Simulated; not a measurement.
Crystal: BaP2Rh2.

```
Ba Rh P
1.0
    -1.97503    1.97503    6.39543
     1.97503   -1.97503    6.39543
     1.97503    1.97503   -6.39543
Ba Rh P
1 2 2
Direct
  0.00000 0.00000 0.00000
  0.25000 0.75000 0.50000
  0.75000 0.25000 0.50000
  0.34907 0.34907 0.00000
  0.65093 0.65093 0.00000
```

The cell is a database's computed one.

Base run:

- Program: an electronic-structure code
- Functional: BLYP
- Potentials or basis: built-in PAW
- Cutoff: 420 eV (not typed: the program's choice for these potentials)
- k mesh: 9 × 9 × 9
- Occupations: fermi-dirac, width 0.05 eV
- Spin: no spin polarisation

Its results: band gap on the k mesh none (metal or under the smearing width); pressure 7.9 GPa; largest force 0.766 eV/Å.

Question: The run is repeated on the same cell with these changes: functional from BLYP to revPBE. What comes out?

Answer: Band gap on the k mesh none (metal or under the smearing width); pressure 3.2 GPa; largest force 0.459 eV/Å.

Caveats: spin-orbit coupling is left out, which moves the levels of the heavy elements; the PAW data sets come from PBE, with cores solved anew for the run's functional, which leaves a small shift of forces and pressure.

Wall-clock times with 5 atoms in the input: BLYP band structure, 5 s; revPBE band structure, 6.5 s. They ran on 2 threads of AMD EPYC 9R45 (Zen 5). Each time covers all that its run computed. The hosts were shared with other jobs. The program was a development build.
